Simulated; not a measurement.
The system is HfPd.

```
CELL_PARAMETERS angstrom
3.30558 0.00000 0.00000
0.00000 3.30558 0.00000
0.00000 0.00000 3.30558
ATOMIC_POSITIONS crystal
Hf 0.00000 0.00000 0.00000
Pd 0.50000 0.50000 0.50000
```

The cell comes from a database or a generator and needn't be the stable form of this composition.

A run of the program on this cell left the log below. Logs are shortened: lines on timing, memory, paths and dates and some standing lists are left out, and cuts for length are marked.

```text
Warning: RAYON_NUM_THREADS=2 ignored (pool sized by the plan → 2); use --threads N
scf.n_extra_bands = 6 over 22 filled bands (N_el = 44.0): the run solves 28 bands
Engine: dft, x86_64-unknown-linux-gnu
Pseudopotentials: kind: paw
Pseudopotential: Hf, paw, valence charge 26, recommended cutoff 420 eV (normal), Hf.paw
Pseudopotential: Pd, paw, valence charge 18, recommended cutoff 420 eV (normal), Pd.paw
Functional definition: revPBE
  parameter kappa = 1.245
  parameter beta = 0.06672455060314922
  exchange = pbe_x(kappa = kappa, mu = beta*pi^2/3)
  correlation = pbe_c(beta = beta)
Crystal: 2 atoms, lattice volume = 36.120 Å³
Basis set: ecut = 420 eV, 739 PW (Γ), exchange–correlation on 48×48×48 points (8 copies of the dense FFT grid, shifted against one another)
Bands: 28, of which v1, the nominal top of the filled ones, is band 22 counted from 1 (21 counted from 0)
Symmetry: 48 space group operations
Space group: Pm-3m (ITA 221), of the structure as read, at distance tolerance 3.3e-5 Å
k-points: 35 of 512
Non-local potential: Hf, projectors of the file, l = 0: 3, l = 1: 2, l = 2: 2, l = 3: 3
Non-local potential: Pd, projectors of the file, l = 0: 2, l = 1: 2, l = 2: 2, l = 3: 1
PAW form: soft (Blöchl's): semilocal exchange-correlation on the pseudo side does not see the compensation charge
PAW frozen core: Hf, regenerated for the run's functional, and the local potential with it (the file was generated under x = pbe(κ = 0.804, μ = 0.2195149727645171), c = pbe(β = 0.06672455060314922))
PAW frozen core: Pd, regenerated for the run's functional, and the local potential with it (the file was generated under x = pbe(κ = 0.804, μ = 0.2195149727645171), c = pbe(β = 0.06672455060314922))
PAW one-centre angular grid: Hf, 590 points (default); XC on 64 Gauss nodes
PAW one-centre angular grid: Pd, 590 points (default); XC on 64 Gauss nodes
Initial density: superposition of atomic densities (neutral atoms: chi_scale 0, normalization atom), corrected by the library's trained network
Initial wavefunctions: pseudopotential atomic-orbital guess
Functional: x = revpbe(κ = 1.245, μ = 0.2195149727645171), c = pbe(β = 0.06672455060314922)
SCF iter   1: F=—  HF=-22709.734910 eV  |F-HF|=—  |Δ(HF+E_count)|=         —  Δρ=5.03e-3  dr2=1.50e-2  ethr=1.77e-3  ⟨swp⟩=5.7  Hψ=3874  notcnv=0  defer=4
preconditioner: auto → Kerker (q_TF=auto, 2.820 Å⁻¹)  [metal: Δε(μ)=0.109 eV  Ē_g=16.164 eV  σ=0.050 eV  W_gap=0.45  n_scr=18 (ndim 8)  ℏωp=36.0 eV  f_vac=0.000  D(μ)=1.26/eV (n_scr^D=6)]
SCF iter   2: F=—  HF=-22709.733801 eV  |F-HF|=—  |Δ(HF+E_count)|=   1.11e-3  Δρ=2.57e-3  dr2=4.51e-3  ethr=3.42e-5  ⟨swp⟩=1.4  Hψ=1293  notcnv=0  defer=9
SCF iter   3: F=—  HF=-22709.733177 eV  |F-HF|=—  |Δ(HF+E_count)|=   6.24e-4  Δρ=6.20e-4  dr2=2.24e-4  ethr=1.02e-5  ⟨swp⟩=1.4  Hψ=1000  notcnv=0  defer=9
SCF iter   4: F=—  HF=-22709.733157 eV  |F-HF|=—  |Δ(HF+E_count)|=   2.06e-5  Δρ=2.43e-4  dr2=3.11e-5  ethr=5.09e-7  ⟨swp⟩=2.3  Hψ=1630  notcnv=0  defer=9
SCF iter   5: F=—  HF=-22709.733114 eV  |F-HF|=—  |Δ(HF+E_count)|=   4.29e-5  Δρ=8.68e-5  dr2=1.65e-6  ethr=7.06e-8  ⟨swp⟩=2.2  Hψ=1696  notcnv=0  defer=9
SCF iter   6: F=-22709.733134 eV  HF=-22709.733134 eV  |F-HF|=3.58e-8  |Δ(HF+E_count)|=   1.99e-5  Δρ=1.79e-5  dr2=8.82e-8  ethr=2.27e-10  ⟨swp⟩=6.2  Hψ=4944  notcnv=0
SCF 1 converged in 6 iterations: F = -22709.733134 eV  dr2 = 8.82e-8
  greatest PAW one-centre occupation: 0.999 electrons in one spin orbital (limit 2), on the Pd atom at site 1 (counted from 0), in its partial waves of l = 0
NSCF: frozen V_eff on 86 k-points
SCF converged after 6 iterations
Free energy (F): -22709.733134 eV
Harris-Foulkes:  -22709.733134 eV  (|F-HF|=3.58e-8)
Internal energy: -22709.720707 eV  (E = F + TS)
E sigma→0 (E₀):  -22709.726920 eV
Entropy (-TS):   -0.012427 eV (-6.213 meV/atom)
Fermi energy:    21.118504 eV
--- Per-component energies (eV) ---
  E_band       = -79.047132
  E_kinetic    = 937.778104
  E_local      = -6678.142774  (includes V_loc(G=0)·N_el)
  E_nonlocal   = -1031.284749
  E_hartree    = 3038.280022
  E_xc         = -470.419919
  E_vxc        = -479.275345  (∫ρ·V_xc dr)
  E_paw        = -10690.972145  (= ΣΔE_a)
  E_vpaw       = 1095.318318  (= ΣTr[D̂ρ^β])
  E_aug_tail   = 0.000171  (compensation charges beyond the density's cutoff)
  E_ewald      = -7814.749086
  E_core_change = -0.210330  (= ΣΔE_core)
  E_smearing   = -0.012427  (= −TS)
  E_closure    = 0.000000  (closes the sum)
  Σ components = -22709.733134   (vs F -22709.733134, Δ=0.00e0)
--- Forces (eV/Å), atoms counted from 1 ---
  atom   1  Hf    -0.00000000     0.00000000    -0.00000000
  atom   2  Pd     0.00000000    -0.00000000     0.00000000
  max |Σ_I F_I| component: 3.67e-29 eV/Å
--- Stress (GPa, compression-positive) ---
        6.437523       0.000000       0.000000
        0.000000       6.437523       0.000000
        0.000000       0.000000       6.437523
  P = ⅓ Tr σ = 6.4375 GPa (64.375 kbar)
--- Band table (eV; the first three rows and the last of 35) ---
  k-point 0: bands = ["-63.9637", "-41.3853", "-29.6726", "-29.6726", "-29.6726", "-9.8940", "-9.8940", "-9.8940", "8.6858", "8.6858", "8.6858", "8.6911", "8.6911", "8.6911", "8.7086", "13.1978", "15.9367", "15.9367", "17.9486", "17.9486", "17.9486", "21.9644", "21.9644", "25.6827", "25.6827", "25.6827", "28.4847", "28.4847"]
  k-point 1: bands = ["-63.9635", "-41.3837", "-29.6762", "-29.6722", "-29.6722", "-9.9385", "-9.8914", "-9.8914", "8.6834", "8.6863", "8.6868", "8.6868", "8.6924", "8.6924", "8.7069", "13.5018", "16.0540", "16.1115", "17.9202", "17.9202", "17.9985", "21.7497", "22.0211", "24.7616", "24.7616", "25.5676", "27.5356", "29.7071"]
  k-point 2: bands = ["-63.9631", "-41.3800", "-29.6850", "-29.6712", "-29.6712", "-10.0447", "-9.8854", "-9.8854", "8.6751", "8.6778", "8.6866", "8.6866", "8.6984", "8.6984", "8.7028", "14.3526", "16.3739", "16.5292", "17.8586", "17.8586", "18.1238", "21.1989", "21.8621", "23.4854", "23.4854", "25.2885", "26.2514", "31.8830"]
  k-point 34: bands = ["-63.9599", "-41.3515", "-29.6945", "-29.6945", "-29.6945", "-10.1262", "-10.1262", "-10.1262", "8.6779", "8.6779", "8.6779", "8.6871", "8.7066", "8.7066", "8.7066", "17.0266", "17.0266", "17.0266", "19.0041", "19.0041", "19.0696", "19.0696", "19.0696", "26.1176", "26.6772", "26.6772", "28.8945", "28.8945"]
```

Question: Write the input and the command behind it.

Answer: Band structure with revPBE, no spin polarisation. The files as run (others can give the same):

input.yaml
```yaml
crystal:
  lattice:
    - [3.30558441, 0.0, 0.0]
    - [0.0, 3.30558441, 0.0]
    - [0.0, 0.0, 3.30558441]
  atoms:
    - { symbol: Hf, position: [0.0, 0.0, 0.0] }
    - { symbol: Pd, position: [0.5, 0.5, 0.5] }
hamiltonian:
  xc: revpbe
  pseudopotentials: { kind: paw }
kpoints:
  mp_grid: { grid: [8, 8, 8] }
  band_path:
    path:
      - [[0.0, 0.0, 0.0], [0.0, 0.5, 0.0], [0.5, 0.5, 0.0], [0.0, 0.0, 0.0], [0.5, 0.5, 0.5], [0.0, 0.5, 0.0]]
      - [[0.5, 0.5, 0.0], [0.5, 0.5, 0.5]]
    npoints: 14
scf:
  occupations: { method: fermi_dirac, width: 0.05 }
  n_extra_bands: 6
output:
  forces: true
  stress: true
  eigenvalues: true
  fatbands: false
```

Potentials or basis: built-in PAW.
The run is started by
```sh
$ dft run input.yaml --threads 2 --pin off --max-ram 5632MiB --backend cpu --events-out ev --progress --plain --runs-dir out
```

Caveat: spin-orbit coupling is left out, which moves the levels of the heavy elements; the PAW data sets come from PBE, with cores solved anew for the run's functional, which leaves a small shift of forces and pressure.

Timing: the revPBE band structure behind this (2 atoms in its input) took 0.92 s of wall time on 2 threads of AMD EPYC 9R45 (Zen 5), with a peak memory of 0.4 GiB. The host was shared with other jobs. The program was a development build.
